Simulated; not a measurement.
Input and command of a calculation (plane waves; scalar-relativistic PAW potentials unless the input names others):

```yaml
crystal:
  lattice:
    - [4.047834362, 0.0, 0.0]
    - [-2.023917181, 3.5055273878, 0.0]
    - [0.0, 0.0, 13.3026544267]
  atoms:
    - { symbol: Al, position: [0.3333333333, 0.6666666667, 0.0003475602] }
    - { symbol: Al, position: [0.6666666667, 0.3333333333, 0.2503475602] }
    - { symbol: As, position: [0.3333333333, 0.6666666667, 0.1876524398] }
    - { symbol: As, position: [0.6666666667, 0.3333333333, 0.4376524398] }
    - { symbol: Ga, position: [0.3333333333, 0.6666666667, 0.5003475602] }
    - { symbol: Ga, position: [0.6666666667, 0.3333333333, 0.7503475602] }
    - { symbol: As, position: [0.3333333333, 0.6666666667, 0.6876524398] }
    - { symbol: As, position: [0.6666666667, 0.3333333333, 0.9376524398] }
basis:
  ecutwfc: 420
kpoints:
  mp_grid: { grid: [12, 12, 4] }
hamiltonian:
  xc: pbe
scf:
  occupations: { method: gaussian, width: 0.1 }
  lower_state_search: light
output:
  forces: true
  eigenvalues: true
  stress: true
relax:
  adjacent_minimum: "off"
  f_tol: 0.01
  max_steps: 45
  cell: { stress_tol: 0.05 }
```

```bash
dft run input.yaml --threads 2 --pin off --max-ram 5120MiB --backend cpu --events-out ev --progress --plain --runs-dir out
```

Abridged log:
```
Pseudopotentials: kind: paw
Pseudopotential: Al, paw, valence charge 3, recommended cutoff 420 eV (normal)
Pseudopotential: As, paw, valence charge 15, recommended cutoff 420 eV (normal)
Pseudopotential: Ga, paw, valence charge 13, recommended cutoff 420 eV (normal)
Functional definition: PBE
Crystal: 8 atoms, lattice volume = 188.762 Å³
Basis set: ecut = 420 eV, 3657 PW (Γ), exchange–correlation on 60×60×180 points (8 copies of the dense FFT grid, shifted against one another)
Bands: 56, of which v1, the nominal top of the filled ones, is band 46 counted from 1 (45 counted from 0)
Symmetry: 6 space group operations
Space group: P3m1 (ITA 156), of the structure as read, at distance tolerance 5.7e-5 Å
k-points: 69 of 576 (time reversal used)
Initial density: superposition of atomic densities (neutral atoms: chi_scale 0, normalization atom), corrected by the library's trained network
Initial wavefunctions: pseudopotential atomic-orbital guess
Functional: x = pbe(κ = 0.804, μ = 0.21951497), c = pbe(β = 0.06672455)
SCF iter   1: F=—  HF=-28068.876060 eV  |F-HF|=—  |Δ(HF+E_count)|=         —  Δρ=1.54e-3  dr2=1.11e-2  ethr=1.77e-3  ⟨swp⟩=6.7  Hψ=14855  notcnv=0
SCF iter   2: F=—  HF=-28068.872100 eV  |F-HF|=—  |Δ(HF+E_count)|=   3.96e-3  Δρ=8.21e-4  dr2=1.98e-3  ethr=1.20e-5  ⟨swp⟩=2.0  Hψ=5540  notcnv=0  defer=1
SCF iter   3: F=—  HF=-28068.871907 eV  |F-HF|=—  |Δ(HF+E_count)|=   1.93e-4  Δρ=3.82e-4  dr2=4.33e-4  ethr=2.16e-6  ⟨swp⟩=2.0  Hψ=5364  notcnv=0  defer=1
SCF iter   4: F=—  HF=-28068.871907 eV  |F-HF|=—  |Δ(HF+E_count)|=   1.46e-7  Δρ=1.52e-4  dr2=7.59e-5  ethr=4.71e-7  ⟨swp⟩=2.0  Hψ=5364  notcnv=0  defer=1
SCF iter   5: F=—  HF=-28068.871997 eV  |F-HF|=—  |Δ(HF+E_count)|=   8.98e-5  Δρ=4.81e-5  dr2=8.38e-6  ethr=8.25e-8  ⟨swp⟩=2.0  Hψ=4658  notcnv=0  defer=1
SCF iter   6: F=—  HF=-28068.872004 eV  |F-HF|=—  |Δ(HF+E_count)|=   7.17e-6  Δρ=2.03e-5  dr2=1.24e-6  ethr=9.11e-9  ⟨swp⟩=2.0  Hψ=6054  notcnv=0  defer=1
SCF iter   7: F=-28068.872005 eV  HF=-28068.872005 eV  |F-HF|=1.28e-7  |Δ(HF+E_count)|=   5.23e-7  Δρ=5.94e-6  dr2=6.65e-8  ethr=1.09e-10  ⟨swp⟩=8.1  Hψ=19770  notcnv=0
SCF 1 converged in 7 iterations: F = -28068.872005 eV  dr2 = 6.65e-8
relax step   1: F+E_penalty+E_count = -28068.87200481 eV  Δ(F+E_penalty+E_count) = +0.000e0 eV  max|allowed force component| = 8.284e-2 eV/Å  Δτ_max = 0.0000 Å  P = +0.004 GPa  Ω = 188.762 Å³  (7 SCF iters, dr2 threshold 1.00e-7 eV, accepted)
Crystal: 8 atoms, lattice volume = 188.771 Å³
Initial density: handed on by an earlier stage of this run
Initial wavefunctions: those handed on with the density
SCF iter   1: F=—  HF=-28068.873055 eV  |F-HF|=—  |Δ(HF+E_count)|=         —  Δρ=1.11e-3  dr2=1.26e-3  ethr=1.33e-6  ⟨swp⟩=2.2  Hψ=15355  notcnv=0
   ...
SCF iter   4: F=—  HF=-28068.873212 eV  |F-HF|=—  |Δ(HF+E_count)|=   1.40e-6  Δρ=1.32e-5  dr2=3.96e-7  ethr=9.71e-9  ⟨swp⟩=2.0  Hψ=5651  notcnv=0
SCF iter   5: F=-28068.873212 eV  HF=-28068.873212 eV  |F-HF|=5.99e-8  |Δ(HF+E_count)|=   1.36e-8  Δρ=5.96e-6  dr2=6.25e-8  ethr=1.17e-10  ⟨swp⟩=5.7  Hψ=15546  notcnv=0
SCF 3 converged in 5 iterations: F = -28068.873212 eV  dr2 = 6.25e-8
relax step   3: F+E_penalty+E_count = -28068.87321186 eV  Δ(F+E_penalty+E_count) = -3.475e-4 eV  max|allowed force component| = 5.271e-3 eV/Å  Δτ_max = 0.0063 Å  P = +0.001 GPa  Ω = 188.779 Å³  energy of the carried Pulay correction = -3.325e-6 eV  (5 SCF iters, dr2 threshold 1.08e-7 eV, accepted)
Initial wavefunctions: pseudopotential atomic-orbital guess (no wavefunctions were taken with the density)
SCF iter   1: F=—  HF=-28068.872915 eV  |F-HF|=—  |Δ(HF+E_count)|=         —  Δρ=7.79e-5  dr2=3.17e-7  ethr=2.43e-7  ⟨swp⟩=2.4  Hψ=22762  notcnv=0
SCF iter   2: F=—  HF=-28068.873154 eV  |F-HF|=—  |Δ(HF+E_count)|=   2.39e-4  Δρ=3.93e-5  dr2=8.54e-8  ethr=3.45e-10  ⟨swp⟩=2.2  Hψ=5767  notcnv=0
SCF iter   3: F=—  HF=-28068.873211 eV  |F-HF|=—  |Δ(HF+E_count)|=   5.67e-5  Δρ=1.52e-5  dr2=1.73e-8  ethr=9.28e-11  ⟨swp⟩=2.0  Hψ=5591  notcnv=0
SCF iter   4: F=—  HF=-28068.873220 eV  |F-HF|=—  |Δ(HF+E_count)|=   9.85e-6  Δρ=7.72e-7  dr2=1.71e-9  ethr=1.88e-11  ⟨swp⟩=2.0  Hψ=5640  notcnv=0
SCF iter   5: F=—  HF=-28068.873220 eV  |F-HF|=—  |Δ(HF+E_count)|=   2.24e-9  Δρ=5.41e-7  dr2=4.78e-10  ethr=1.86e-12  ⟨swp⟩=2.0  Hψ=5051  notcnv=0
SCF iter   6: F=-28068.873220 eV  HF=-28068.873220 eV  |F-HF|=8.00e-11  |Δ(HF+E_count)|=   8.17e-9  Δρ=1.18e-7  dr2=3.79e-11  ethr=1.00e-12  ⟨swp⟩=3.4  Hψ=13965  notcnv=0
SCF 4 converged in 6 iterations: F = -28068.873220 eV  dr2 = 3.79e-11
SCF converged after 6 iterations
Free energy (F): -28068.873220 eV
Harris-Foulkes:  -28068.873220 eV  (|F-HF|=8.00e-11)
Internal energy: -28068.873220 eV  (E = F + TS)
E sigma→0 (E₀):  -28068.873220 eV
Fermi energy:    7.290876 eV
--- Forces (eV/Å), atoms counted from 1 ---
  atom   1  Al     0.00000000     0.00000000    -0.00143534
  atom   2  Al     0.00000000     0.00000000     0.00083141
  atom   3  As     0.00000000     0.00000000     0.00137553
  atom   4  As     0.00000000     0.00000000     0.00031902
  atom   5  Ga     0.00000000     0.00000000    -0.00082782
  atom   6  Ga     0.00000000     0.00000000    -0.00528225
  atom   7  As     0.00000000     0.00000000     0.00166436
  atom   8  As     0.00000000     0.00000000     0.00335658
--- Stress (GPa, compression-positive) ---
       -0.008680       0.000000       0.000000
        0.000000      -0.008680       0.000000
        0.000000       0.000000       0.021209
  P = ⅓ Tr σ = 0.0013 GPa (0.013 kbar)
--- Relaxed structure (3 steps of the walk, 3 accepted, 1 SCFs on fresh bases) ---
  F+E_penalty+E_count = -28068.87322049 eV   max|allowed force component| = 5.282e-3 eV/Å   (the final SCF, on the basis selected at the relaxed cell)
  cell:  # Å, volume = 188.7794 Å³
    - [4.04602930, 0.0, 0.0]
    - [-2.02301465, 3.50396415, 0.0]
    - [0.0, 0.0, 13.31576024]
  atoms:
    - { symbol: Al, position: [0.33333333, 0.66666666, 0.00042548] }
    - { symbol: Al, position: [0.66666666, 0.33333333, 0.24968753] }
    - { symbol: As, position: [0.33333333, 0.66666666, 0.18739947] }
    - { symbol: As, position: [0.66666666, 0.33333333, 0.43675815] }
    - { symbol: Ga, position: [0.33333333, 0.66666666, 0.50041965] }
    - { symbol: Ga, position: [0.66666666, 0.33333333, 0.75103748] }
    - { symbol: As, position: [0.33333333, 0.66666666, 0.68779822] }
    - { symbol: As, position: [0.66666666, 0.33333333, 0.93847399] }
```

Apart from outputs and empty bands, the input differs from a reference run on usual settings in scf.lower_state_search: not typed → "light". The reference, at the same start, ended its own course with a relaxed volume of 23.60 Å³/atom, pressure 0.00 GPa, largest force 0.005 eV/Å, gap on the mesh 0.77 eV. This run converged in 24 SCF iterations over all its steps (reference: 24) with an energy at zero smearing within 0.01 meV/atom of the reference's, a relaxed volume of 23.60 Å³/atom, pressure 0.00 GPa, largest force 0.005 eV/Å, gap on the mesh 0.77 eV.

Time: 2.2 min on 2 threads of Arm Neoverse V1 (shared host), peak memory 0.82 GiB.